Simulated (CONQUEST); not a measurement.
Wanted: the native input for a CONQUEST 1.3 run.

```yaml
Task: single point
Functional: PBE
Potentials_or_basis: PseudoDojo NC PBE, DZP, multi-site functions of range 3 bohr, grid cutoff 120 Ha
k_mesh: 6 × 6 × 4
Occupations: fermi-dirac, width 0.05 eV
Spin: no spin polarisation
Solver: diagonalisation
SCF_tolerance: 1e-06
```

The system is CdTe.

```xyz
4
Lattice="4.5326 0.0000 0.0000 0.0000 4.5326 0.0000 0.0000 0.0000 6.4100" Properties=species:S:1:pos:R:3 pbc="T T T"
Te    2.2350    0.0044    4.7565
Te    4.5013    2.2707    1.5515
Cd    2.2470    2.2735    3.2266
Cd    4.5133    0.0072    0.0216
```

The cell isn't the ideal one: atoms moved at random, drawn with an rms of 0.05 Å.

The input as run:

Conquest_input

```
IO.Title CdTe
IO.Coordinates coords.dat
IO.FractionalAtomicCoords T
IO.Iprint 2
IO.Iprint_init 1
General.NumberOfSpecies 2
General.PseudopotentialType hamann
AtomMove.TypeOfRun static
AtomMove.FullStress T
Grid.GridCutoff 120
DM.SolutionMethod diagon
Diag.MPMesh T
Diag.GammaCentred T
Diag.MPMeshX 6
Diag.MPMeshY 6
Diag.MPMeshZ 4
Diag.kT 0.00183747
minE.SCTolerance 1e-6
Basis.MultisiteSF T
Multisite.LFD T
Multisite.Smear T
SC.MaxIters 100
IO.AtomChargeOutput T
%block ChemicalSpeciesLabel
1 127.600 Te
2 112.410 Cd
%endblock
%block Te
Atom.NumberOfSupports 9
Atom.MultisiteRange 3
Atom.LFDRange 3
%endblock
%block Cd
Atom.NumberOfSupports 10
Atom.MultisiteRange 3
Atom.LFDRange 3
%endblock
```

coords.dat

```
    8.5652865876     0.0000000000     0.0000000000
    0.0000000000     8.5652865876     0.0000000000
    0.0000000000     0.0000000000    12.1131444589
4
  0.4930960000   0.0009700000   0.7420370000 1 T T T
  0.9930960000   0.5009700000   0.2420370000 1 T T T
  0.4957520000   0.5015830000   0.5033630000 2 T T T
  0.9957520000   0.0015830000   0.0033630000 2 T T T
```

Potentials or basis: PseudoDojo NC PBE, DZP, multi-site functions of range 3 bohr, grid cutoff 120 Ha.

Launch:

```sh
$ Conquest
```

It gave:

```yaml
Pressure: 5.3 GPa
Largest_force: 0.529 eV/Å
Band_gap_on_the_k_mesh: 0.50 eV
Mulliken_charges: Te -1.34; Cd +1.34 e
```

Caveat: Mulliken charges move with the basis; multi-site functions contract the basis, which raises the energy a little and makes forces and stress less exact; spin-orbit coupling is left out, which moves the levels of the heavy elements; the basis of atomic orbitals isn't converged, which shifts pressures, moduli and gaps.

Run time: 42 s on 1 thread of Intel(R) Xeon(R) 6975P-C (Granite Rapids), with other jobs on the host, peak memory 0.7 GiB.
